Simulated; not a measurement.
**Two self-consistent states of NiF2**

An SCF can end in more than one state. Here NiF2, a database entry, slightly rescaled, is run from each state found earlier: which lies lowest, and what else changes?

Program: an electronic-structure code. Level of theory: DFT, PBE0, plane waves, PAW. These are calculated values, not measurements.

### Step 1. The cell

It takes space group P4_2/mnm (No. 136, tetragonal). Conventional cell: a = 4.705 Å, b = 4.705 Å, c = 3.121 Å, α = 90.00°, β = 90.00°, γ = 90.00°. Ni (site symmetry mmm) is surrounded by 6 F at 2.00 to 2.05 Å. Around F (site symmetry m2m) lie 3 Ni at 2.00 to 2.05 Å.

Its coordinates follow in the input file.

The states: A, Ni1 up, Ni2 up (collinear spin); B, Ni1 up, Ni2 down (collinear spin).

### Step 2. State A: the run

File input.yaml:

```yaml
crystal:
  lattice:
    - [4.70520331, 0.0, 0.0]
    - [0.0, 4.70520331, 0.0]
    - [0.0, 0.0, 3.1205441]
  atoms:
    - { symbol: Ni, position: [0.0, 0.0, 0.0], spin: 1.77 }
    - { symbol: Ni, position: [0.5, 0.5, 0.5], spin: 1.77 }
    - { symbol: F, position: [0.3012, 0.3012, 0.0] }
    - { symbol: F, position: [0.1988, 0.8012, 0.5] }
    - { symbol: F, position: [0.6988, 0.6988, 0.0] }
    - { symbol: F, position: [0.8012, 0.1988, 0.5] }
kpoints:
  mp_grid: { grid: [4, 4, 6], shift: [0, 0, 0] }
magnetization:
  spin_polarized: true
scf:
  occupations: { method: fermi_dirac }
hamiltonian:
  pseudopotentials: { kind: paw }
  xc: pbe0
basis:
  ecutwfc: 420
  fft_grid_basis: typed
output:
  forces: true
  stress: true
  eigenvalues: true
  bader: true
  populations: true
  elf: true
  write_potential: true
  volumetric_format: npy
  dos:
    e_range: [-12, 8]
    de: 0.05
    projected: { site_lists: { F: [F], Ni: [Ni] } }
```

### Step 4. State B: the run

Changes to input.yaml since step 2:

```diff
@@ -6,4 +6,4 @@
   atoms:
-    - { symbol: Ni, position: [0.0, 0.0, 0.0], spin: 1.77 }
-    - { symbol: Ni, position: [0.5, 0.5, 0.5], spin: 1.77 }
+    - { symbol: Ni, position: [0.0, 0.0, 0.0], spin: 1.76 }
+    - { symbol: Ni, position: [0.5, 0.5, 0.5], spin: -1.76 }
     - { symbol: F, position: [0.3012, 0.3012, 0.0] }
```

(Steps that only read results are left out.)

**Question.** What will these runs give? Wanted: for each run, free energy; largest site moment; size of the net moment; gap; pressure; largest force.

The runs gave:

```csv
state,free energy (meV/atom),largest site moment (μB),size of the net moment (μB/cell),gap (eV),pressure (GPa),largest force (eV/Å),SCF cycles
A,5.8,1.77,4.00,6.31,-3.0,0.24,32
B,0.0,1.76,0.00,6.78,-3.2,0.22,32
```

State B lies lowest, 5.8 meV per atom under state A. Every run converged, so convergence alone does not show that a state is the lowest.

Caveats: the exchange threshold is loose for a stress; the SCF threshold is loose for a stress.

Time and hardware: of two timed runs behind this (inputs of 6 atoms), the shorter took 78 s of wall time and the longer 82 s, on 2 threads (processor not recorded). The program was a development build.
